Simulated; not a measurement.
**Fixed-spin-moment curve of ZrFe₂**

These are results of DFT PBE, scalar-relativistic, plane waves, PAW, not measurements.

```
CELL_PARAMETERS angstrom
0.00000 3.54350 3.54350
3.54350 0.00000 3.54350
3.54350 3.54350 0.00000
ATOMIC_POSITIONS crystal
Zr 0.50000 0.50000 0.50000
Zr 0.75000 0.75000 0.75000
Fe 0.12500 0.12500 0.12500
Fe 0.62500 0.12500 0.12500
Fe 0.12500 0.12500 0.62500
Fe 0.12500 0.62500 0.12500
```

| Item | Value |
| --- | --- |
| plane-wave cutoff | 420 eV |
| Γ-centred k-mesh | 10×10×10 |
| occupation rule | Gaussian smearing, 0.1 eV |

The total moment of the cell is held at each value, at fixed atoms.

Site moments are spin moments in atom-centred spheres that scale with the neighbour distance.

| held moment (μB/cell) | E above lowest (meV/atom) | P (GPa) | site moments (μB) |
| --- | --- | --- | --- |
| 0.00 | 132.6 | -12.5 | none over 0.05 |
| 2.50 | ? | ? | ? |
| 5.00 | 0.0 | -5.9 | Zr -0.48 (×2), Fe +1.69 (×4) |
| 7.50 | ? | ? | ? |
| 10.00 | ? | ? | ? |
| 12.50 | 457.2 | 7.6 | Zr +0.42 (×2), Fe +2.66 (×4) |
| 15.00 | 777.6 | 15.5 | Zr +0.80 (×2), Fe +2.91 (×4) |
| 17.50 | 1152.7 | 25.2 | Zr +1.12 (×2), Fe +3.18 (×4) |
| 20.00 | 1774.9 | 36.0 | Zr +1.43 (×2), Fe +3.45 (×4) |

(1) Fill in the withheld rows.

Results:

(1) The withheld rows:

```
held moment (μB/cell) E above lowest (meV/atom) P (GPa) site moments (μB)
                 2.50                       70.6    -10.2  Zr -0.39 (×2), Fe +0.99 (×4)
                 7.50                        1.3     -0.9  Zr -0.37 (×2), Fe +2.18 (×4)
                10.00                      188.1      3.1                 Fe +2.46 (×4)
```

Cost: 9 runs of about 3.7 core-minutes in all, on Intel Xeon (Skylake/Cascade Lake) (shared hosts).